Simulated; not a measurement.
Runs of the program on YSi2. The structure is hexagonal, space group P6/mmm (No. 191). Conventional cell: a = 3.850 Å, b = 3.850 Å, c = 4.140 Å, α = 90.00°, β = 90.00°, γ = 120.00°. Around Y (site symmetry 6/mmm) lie 12 Si at 3.04 Å. Around Si (site symmetry -6m2) lie 3 Si at 2.22 Å.

```csv
level,cutoff (eV),gap on the mesh (eV),pressure (GPa),relaxed volume (Å³/atom)
BLYP,420,none,0.0,20.32
RPBE,420,none,0.0,(a)
PBEsol,420,none,0.0,18.54
LDA,420,none,0.0,18.10
r2SCAN,500,none,0.0,19.04
revPBE,420,none,0.0,(b)
```

Alike in all rows: task relaxation of cell and atoms; potentials or basis built-in PAW; no spin polarisation; cell relaxed; k mesh 8 × 8 × 7; smearing fermi-dirac 0.05 eV.

Q: Estimate the missing entries.

A: (a) 19.62; (b) 19.50.

Caveats: the plane-wave basis is chosen anew once the cell has moved, so the energies of steps on either side of that aren't comparable; the PAW data sets come from PBE, with cores solved anew for the run's functional, which leaves a small shift of forces and pressure.

A k mesh can miss the band edges, and the runs leave out spin-orbit coupling on Y.

A gap of «none» marks a metal or a gap under the smearing width.

Runs at the PBE level aren't shown here.

Wall-clock times with 3 atoms in the input: LDA cell relaxation, 6.7 s; BLYP cell relaxation, 8.5 s; PBEsol cell relaxation, 9.9 s; RPBE cell relaxation, 9.9 s; revPBE cell relaxation, 10 s; r2SCAN cell relaxation, 17 s. They ran on 2 threads of Arm Neoverse V1. Each time covers all that its run computed. The hosts were shared with other jobs. The program was a development build.
